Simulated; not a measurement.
## ZrSeS under changes of volume

One of the cells (25.311 Å³/atom); the others are scaled copies at fixed shape and fractional positions:

```
Zr Se S
1.0
     3.75002    0.00000    0.00000
    -1.87501    3.24762    0.00000
     0.00000    0.00000    6.23482
Zr Se S
1 1 1
Cartesian
  0.0000 0.0000 0.0780
  1.8750 1.0825 4.6972
  0.0000 2.1651 1.4596
```

The cell comes from a database or a generator and needn't be the stable form of this composition.

| Quantity | Value |
| --- | --- |
| Program | unnamed code |
| Functional | r2SCAN |
| Potentials or basis | built-in PAW |
| Cutoff | 500 eV (not typed: the program's choice for these potentials) |
| k mesh | 8 × 8 × 5 |
| Occupations | fermi-dirac, width 0.05 eV |
| Spin | no spin polarisation |

```csv
volume (Å³/atom),energy over the lowest point (meV/atom),pressure (GPa),gap on the mesh (eV),largest force (eV/Å)
23.792,?,?,?,?
24.298,11.39,3.8,0.97,0.474
24.804,2.69,1.8,1.00,0.218
25.311,0.00,0.0,1.02,0.022
25.817,2.73,-1.7,1.04,0.242
26.323,10.36,-3.1,1.06,0.448
26.829,22.42,-4.5,1.08,0.640
```

Problem. What does the run at 23.792 Å³/atom give?

Solution. Energy over the lowest point 26.72 meV/atom; pressure 6.0 GPa; gap on the mesh 0.94 eV; largest force 0.750 eV/Å.

Worked out: A Birch-Murnaghan fit of order 3 (a polynomial in V^(-2/3)) to the other rows has its minimum at 25.30 Å³/atom with B0 = V·E''(V) = 86 GPa and B' = 4.1 at fixed shape and positions, which overstates the stiffness. It gives 26.73 meV/atom at 23.792 Å³/atom, against the run's 26.72, and -dE/dV = 6.0 GPa, against 6.0. A straight line through the other rows of the gap, of slope 1.08 eV per unit of ln V, extrapolates to 0.95 eV, against the run's 0.94.

Energies are extrapolated to zero smearing.

Caveats: odd divisions of the mesh miss points on the zone boundary, where band edges often lie, so the gap on the mesh can be too wide; the PAW data sets come from PBE, with cores solved anew for the run's functional, which leaves a small shift of forces and pressure.

A mesh can miss the band edges. Spin-orbit coupling on Se, Zr is left out.

Timing: 7 timed runs behind this (r2SCAN single point; inputs of 3 atoms) needed 7.3 to 9.9 s of wall time each (median 7.7 s), on one thread of Intel Xeon at 2.3 GHz. Launch command: `dft run input.yaml --threads 1 --pin off --max-ram 3584MiB --backend cpu --events-out ev --progress --plain --runs-dir out`. The hosts were shared with other jobs. The program was a development build.
